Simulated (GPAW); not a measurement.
Here is a GPAW 26.7.0 calculation.

Contents of run.py:

```python
from ase.dft.bandgap import bandgap
from ase.io import read, write
from ase.units import GPa
from gpaw import GPAW, PW

atoms = read('ZrTiN2.xyz')

calc = GPAW(mode=PW(800),
            xc='LDA',
            kpts={'size': (8, 8, 6), 'gamma': True},
            occupations={'name': 'methfessel-paxton', 'order': 0, 'width': 0.1},
            nbands=33,
            convergence={'density': 1e-05, 'energy': 1e-05},
            maxiter=150,
            txt='gpaw.txt')
atoms.calc = calc
energy = atoms.get_potential_energy()
forces = atoms.get_forces()
stress = atoms.get_stress()
calc.write('gs.gpw')
write('result.traj', atoms)
print(f'Energy: {energy:.6f} eV')
print('Forces (eV/A):')
print(forces.round(4))
print('Stress (GPa):', (stress / GPa).round(3))
print('Fermi level:', round(calc.get_fermi_level(), 4), 'eV')
print(f'Gap: {bandgap(calc)[0]:.4f} eV, direct: {bandgap(calc, direct=True)[0]:.4f} eV')
```

The input ZrTiN2.xyz:

```xyz
4
Lattice="3.1587430000 0.0000000000 0.0000000000 0.0000000000 3.1587430000 0.0000000000 0.0000000000 0.0000000000 4.4596630000" Properties=species:S:1:pos:R:3 pbc="T T T"
Zr     0.0000000000      0.0000000000      0.0000000000
Ti     1.5793715000      1.5793715000      2.2298315000
N      1.5793715000      1.5793715000      0.0000000000
N      0.0000000000      0.0000000000      2.2298315000
```

Potentials or basis: the program's PAW data sets (release 1.2.1) made for this functional, pw.

Command:

```sh
$ OMP_NUM_THREADS=1 python run.py
```

Predict the band gap on the k mesh.

none (metal or under the smearing width).

Predict the pressure.

-17.0 GPa.

Stress tensor (GPa, compression positive):
```
-17.20   0.00   0.00
  0.00 -17.20   0.00
  0.00   0.00 -16.58
```

Caveat: so large a pressure means that the cell lies far from this level's equilibrium, or that cutoff or potentials fall short.

The LDA single point behind this (4 atoms in its input) took 90 s (wall time) on one thread of Arm Neoverse V2. The host was shared with other jobs, which can slow a run.
